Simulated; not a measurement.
An input (plane waves, PAW) for BN that has something wrong with it:

```yaml
crystal:
  lattice:
    - [0.0, 1.8123426903, 1.8123426903]
    - [1.8123426903, 0.0, 1.8123426903]
    - [1.8123426903, 1.8123426903, 0.0]
  atoms:
    - { symbol: B, position: [0.0, 0.0, 0.0] }
    - { symbol: "N", position: [0.75, 0.75, 0.75] }
basis:
  ecutwfc: 420
  ecutrho_ratio: 4
kpoints:
  mp_grid: { grid: [16, 16, 16] }
hamiltonian:
  xc: pbe
scf:
  occupations: { method: gaussian, width: 0.05 }
  mixing: { algorithm: broyden, beta: 1.5, ndim: 1, preconditioner: none }
  max_iter: 100
output:
  forces: true
  stress: true
```

Launched as:
```sh
dft run input.yaml --threads 4 --pin off --max-ram 7168MiB --backend cpu --events-out ev --progress --plain --runs-dir out
```

Problem. What is wrong with it?

Solution. Mixing far too strong. Against the sound input: scf.mixing: {"algorithm": "broyden", "beta": 1.5, "ndim": 1, "preconditioner": "none"} (the cap on iterations is only a precaution).

What the program printed:

```
Error: invalid value for `scf.mixing.beta`: must be finite and in (0, 1]; got 1.5
```

The input was refused before any iteration. It ran for 0.02 s on 4 threads of Arm Neoverse V2, with other jobs on the host, peak memory 0.031 GiB. The run before the change (PBE, 420 eV, 16×16×16 mesh) gave:

```tsv
run	P (GPa)	gap on the mesh (eV)	cell moment (μB)	largest force component (eV/Å)
sound	0.0	4.46	–	0.000
```

The chain of runs began from a cell as deposited in COD, expanded in volume.

Of that run: Semilocal functionals underestimate band gaps, commonly by a third or more.
